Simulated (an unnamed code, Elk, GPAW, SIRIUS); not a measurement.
**Fitting the PBEsol energy curve of HfN**

```
CELL_PARAMETERS angstrom
0.00000 2.45482 2.45482
2.45482 0.00000 2.45482
2.45482 2.45482 0.00000
ATOMIC_POSITIONS crystal
Hf 0.00000 0.00000 0.00000
N 0.25000 0.25000 0.25000
```

The cell comes from a database or a generator and needn't be the stable form of this composition.

The cell was scaled at fixed shape and fractions and run with the unnamed code, all-electron LAPW, scalar-relativistic; PBEsol, k mesh 9 × 9 × 9 on the cell of 2 atoms, fermi-dirac occupations of 0.05 eV, no spin polarisation, no spin-orbit coupling. Energies are those that the program minimises, any entropy of the smearing included. For a metal such a mesh isn't converged to the digits shown.

| V (Å³/atom) | energy over the lowest row (meV/atom) |
| --- | --- |
| 13.9055 | 11.37 |
| 14.2014 | ? |
| 14.4973 | 0.00 |
| 14.7931 | 5.83 |
| 15.0890 | 18.32 |
| 15.3849 | 36.85 |
| 15.6807 | 60.82 |

Question: Fit the third-order Birch-Murnaghan form, give V0, B0 and B′, and predict the energy left open.

Answer: With y = (V0/V)^(2/3), E = E0 + (9 V0 B0/16) [(y - 1)³ B′ + (y - 1)² (6 - 4y)]. Least squares through the rows shown give V0 = 14.4087 Å³/atom, E0 = -0.33 meV, B0 = 201.1 GPa (1 eV/Å³ = 160.218 GPa) and B′ = 4.01, with a largest miss of 0.02 meV. At V = 14.2014 the form with these constants gives 1.59 meV; the run gave 1.56 meV an atom. Other set-ups at this level, from all their volumes (Å³/atom, GPa): Elk, all-electron APW+lo, large basis: V0 14.408, B0 201.2; GPAW, PAW data sets generated for this functional: V0 14.513, B0 204.2; SIRIUS, PseudoDojo 0.4.1 PBEsol standard (scalar relativistic): V0 14.367, B0 204.2.

Wall time of the runs with 2 atoms in the input: PBEsol equation of state in the unnamed code, 3.1 min on one thread. They ran on various Arm Neoverse and Intel Xeon processors. The times give a sense of scale. The hosts were shared, so the times are rough. The unnamed code was a development build.
